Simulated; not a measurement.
The system is TiSi.

```xyz
2
Lattice="3.7989 0.0000 0.0000 0.0000 1.8067 2.1395 0.0000 -1.8067 2.1395" Properties=species:S:1:pos:R:3 pbc="T T T"
Ti    0.0000    0.0000    0.1919
Si    1.8995    0.0000    2.3819
```

The cell comes from a database or a generator and needn't be the stable form of this composition.

```yaml
Program: an electronic-structure code
Task: relaxation of cell and atoms
Functional: BLYP
Dispersion: D3(BJ)
Potentials_or_basis: built-in PAW
Cutoff: "420 eV (not typed: the program's choice for these potentials)"
k_mesh: 7 × 10 × 10
Occupations: fermi-dirac, width 0.05 eV
Spin: no spin polarisation
```

At the start: volume 14.68 Å³/atom.

Problem. Where does the relaxation end?

Solution. It ends after 7 steps and the volume is 13.58 Å³/atom (-7.5 %); space group Cmmm (No. 65, to 0.05 Å).

Step by step:
| step | energy change (eV) | largest force (eV/Å) | volume (Å³) |
| --- | --- | --- | --- |
| 1 | 0.0000 | 0.0248 | 29.37 |
| 2 | -0.0625 | 0.0363 | 27.04 |
| 3 | -0.0662 | 0.0280 | 27.20 |
| 4 | -0.0673 | 0.0212 | 27.19 |
| 5 | -0.0675 | 0.0094 | 27.13 |
| 6 | -0.0676 | 0.0004 | 27.16 |
| 7 | -0.0672 | 0.0004 | 27.16 |

Final structure:
```
Ti Si
1.0
     3.77938    0.00000    0.00000
     0.00000    1.77420    2.02493
     0.00000   -1.77420    2.02493
Ti Si
1 1
Cartesian
  0.0000 0.0000 0.2053
  1.8897 0.0000 2.2306
```

Caveat: the plane-wave basis is chosen anew once the cell has moved, so the energies of steps on either side of that aren't comparable; pairwise dispersion overbinds metals, which lowers pressure and volume; the PAW data sets come from PBE, with cores solved anew for the run's functional, which leaves a small shift of forces and pressure.

The BLYP+D3(BJ) cell relaxation behind this (2 atoms in its input) took 16 s on 2 threads of Arm Neoverse V2, with a peak memory of 0.37 GiB. The command was `dft run input.yaml --threads 2 --pin off --max-ram 5632MiB --backend cpu --events-out ev --progress --plain --runs-dir out`. The host was shared, and the program was a development build.
